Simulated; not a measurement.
A plane-wave DFT run (scalar-relativistic PAW potentials unless the input names others): input and command.

```yaml
crystal:
  lattice:
    - [5.0809933626, 0.0, 0.0]
    - [0.0, 5.0809933626, 0.0]
    - [0.0, 0.0, 3.4426952528]
  atoms:
    - { symbol: Pb, position: [0.0, 0.0, 0.0] }
    - { symbol: Pb, position: [0.5, 0.5, 0.5] }
    - { symbol: O, position: [0.3079677552, 0.3079677552, 0.0] }
    - { symbol: O, position: [0.1920322448, 0.8079677552, 0.5] }
    - { symbol: O, position: [0.6920322448, 0.6920322448, 0.0] }
    - { symbol: O, position: [0.8079677552, 0.1920322448, 0.5] }
basis:
  ecutwfc: 420
kpoints:
  mp_grid: { grid: [8, 8, 10] }
hamiltonian:
  xc: pbe
  hubbard: { sites: [{ species: O, l: p, u_eff: 20.0 }] }
scf:
  occupations: { method: gaussian, width: 0.01 }
  max_iter: 50
output:
  forces: true
  eigenvalues: true
  stress: true
```

```bash
dft run input.yaml --threads 2 --pin off --max-ram 5120MiB --backend cpu --events-out ev --progress --plain --runs-dir out
```

Abridged log:
```
Basis set: ecut = 420 eV, 1747 PW (Γ), exchange–correlation on 72×72×48 points (8 copies of the dense FFT grid, shifted against one another)
Bands: 32, of which v1, the nominal top of the filled ones, is band 26 counted from 1 (25 counted from 0)
Symmetry: 16 space group operations
k-points: 90 of 640
SCF iter   1: F=—  HF=-26041.395697 eV  |F-HF|=—  |Δ(HF+E_count)|=         —  Δρ=1.23e-1  dr2=1.34e1  ethr=3.10e-3  ⟨swp⟩=6.4  Hψ=12445  notcnv=0
SCF iter   2: F=—  HF=-26046.478960 eV  |F-HF|=—  |Δ(HF+E_count)|=    5.08e0  Δρ=5.49e-2  dr2=2.26e0  ethr=3.10e-3  ⟨swp⟩=3.0  Hψ=6704  notcnv=0  defer=158
SCF iter   3: F=—  HF=-26048.641990 eV  |F-HF|=—  |Δ(HF+E_count)|=    2.16e0  Δρ=1.90e-2  dr2=3.83e-1  ethr=3.10e-3  ⟨swp⟩=3.5  Hψ=4759  notcnv=0  defer=158
SCF iter   4: F=—  HF=-26048.638929 eV  |F-HF|=—  |Δ(HF+E_count)|=   3.06e-3  Δρ=5.46e-3  dr2=1.34e-2  ethr=7.36e-4  ⟨swp⟩=3.0  Hψ=5478  notcnv=0  defer=158
SCF iter   5: F=—  HF=-26048.654754 eV  |F-HF|=—  |Δ(HF+E_count)|=   1.58e-2  Δρ=1.10e-3  dr2=5.90e-4  ethr=2.58e-5  ⟨swp⟩=3.4  Hψ=4843  notcnv=0  defer=158
SCF iter   6: F=—  HF=-26048.655413 eV  |F-HF|=—  |Δ(HF+E_count)|=   6.59e-4  Δρ=2.00e-4  dr2=2.10e-5  ethr=1.13e-6  ⟨swp⟩=2.3  Hψ=4624  notcnv=0  defer=157
SCF iter   7: F=—  HF=-26048.655433 eV  |F-HF|=—  |Δ(HF+E_count)|=   2.04e-5  Δρ=5.58e-5  dr2=1.11e-6  ethr=4.03e-8  ⟨swp⟩=2.1  Hψ=5074  notcnv=0  defer=157
SCF iter   8: F=-26048.655436 eV  HF=-26048.655436 eV  |F-HF|=5.02e-8  |Δ(HF+E_count)|=   2.85e-6  Δρ=1.06e-5  dr2=3.94e-8  ethr=1.92e-10  ⟨swp⟩=14.5  Hψ=17108  notcnv=0
SCF 1 converged in 8 iterations: F = -26048.655436 eV  dr2 = 3.94e-8
SCF converged after 8 iterations
Free energy (F): -26048.655436 eV
Harris-Foulkes:  -26048.655436 eV  (|F-HF|=5.02e-8)
Internal energy: -26048.655436 eV  (E = F + TS)
E sigma→0 (E₀):  -26048.655436 eV
Fermi energy:    3.900372 eV
--- Forces (eV/Å), atoms counted from 1 ---
  atom   1  Pb     0.00000000     0.00000000     0.00000000
  atom   2  Pb     0.00000000     0.00000000     0.00000000
  atom   3  O     -0.02095915    -0.02095915     0.00000000
  atom   4  O      0.02095915    -0.02095915     0.00000000
  atom   5  O      0.02095915     0.02095915     0.00000000
  atom   6  O     -0.02095915     0.02095915     0.00000000
--- Stress (GPa, compression-positive) ---
      -19.858309       0.000000       0.000000
        0.000000     -19.858309       0.000000
        0.000000       0.000000     -26.286094
  P = ⅓ Tr σ = -22.0009 GPa (-220.009 kbar)
Occupation matrices written to <dir>
```

Question: What should be changed?

Answer: The fault is an enormous or negative U (hamiltonian.hubbard: not typed → {"sites": [{"species": "O", "l": "p", "u_eff": 20.0}]}, the first being the value of the sound run). Setting it back cures it. The run converged all the same, with an energy at zero smearing 4.8 eV/atom above the reference's (the Hamiltonian itself differs), pressure -22.00 GPa, largest force 0.030 eV/Å, gap on the mesh 2.95 eV, so convergence alone doesn't show that an input is right. A reference run on usual settings, whose relaxation ended at this geometry, converged, and the end of its own relaxation has pressure -0.01 GPa, largest force 0.004 eV/Å, gap on the mesh 0.02 eV.

It took 11 s on 2 threads of Arm Neoverse V1, on a shared host, peak memory 0.62 GiB.